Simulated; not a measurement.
## Na2MgCl4 — ³⁷Cl NMR of the central transition

Cell: a computed structure from the Materials Project (it need not be an observed phase), atoms as given.

Space group Pbam (No. 55); a = 6.8884, b = 11.8034, c = 3.7993 Å.

```
site  Wyckoff  site symmetry       x       y       z
  Na       4h            ..m  0.0853  0.6815  0.5000
  Mg       2a          ..2/m  0.5000  0.5000  0.0000
 Cl7       4g            ..m  0.1201  0.1966  0.0000
Cl11       4h            ..m  0.2378  0.9563  0.5000
```

One atom of each set is listed.

Level of theory: DFT, r2SCAN, plane waves and PAW, scalar-relativistic, 500 eV cutoff, Γ-centred 4×3×7 k-points, Fermi–Dirac smearing 0.02 eV.

³⁷Cl has I = 3/2 and Q = -63.93 mb (Pyykkö 2018); at 9.4 T its Larmor frequency is ν₀ = 32.7 MHz. Only the quadrupole interaction is simulated: positions count from each site's isotropic chemical shift, and shift anisotropy, dipolar and J coupling are left out.

**Question.** Give C_Q, η, the quadrupolar product P_Q = |C_Q|(1 + η²/3)^½, the second-order isotropic shift and the breadth of the pattern (static powder) for each Cl site.

**Answer.** 

```json
{"site": "Cl7", "first shell": "1 Mg at 2.46 Å, 4 Na at 2.77–2.79 Å", "C_Q (MHz)": "-4.69", "η": "0.23", "P_Q (MHz)": "4.74", "δ_QIS (ppm)": "-525", "breadth (kHz)": "106"}
{"site": "Cl11", "first shell": "2 Mg at 2.56 Å, 2 Na at 2.89–2.92 Å", "C_Q (MHz)": "6.60", "η": "0.34", "P_Q (MHz)": "6.73", "δ_QIS (ppm)": "-1059", "breadth (kHz)": "226"}
```

δ_QIS = −(ν_Q²/30ν₀²)[I(I+1) − 3/4](1 + η²/3) × 10⁶ ppm with ν_Q = 3|C_Q|/[2I(2I−1)]; it falls as 1/B₀² in ppm, and the breadth as 1/B₀ in kHz.

At Cl7 V_zz points along its shortest bond, to Mg (within 8°).

The run behind this (14 atoms in its input) needed 1.7 min of wall time on one thread of Arm Neoverse V1. Command: `dft run input.yaml --threads 1 --pin off --max-ram 2560MiB --backend cpu --events-out ev --progress --plain --runs-dir out`. The host was shared, and the program was a development build.
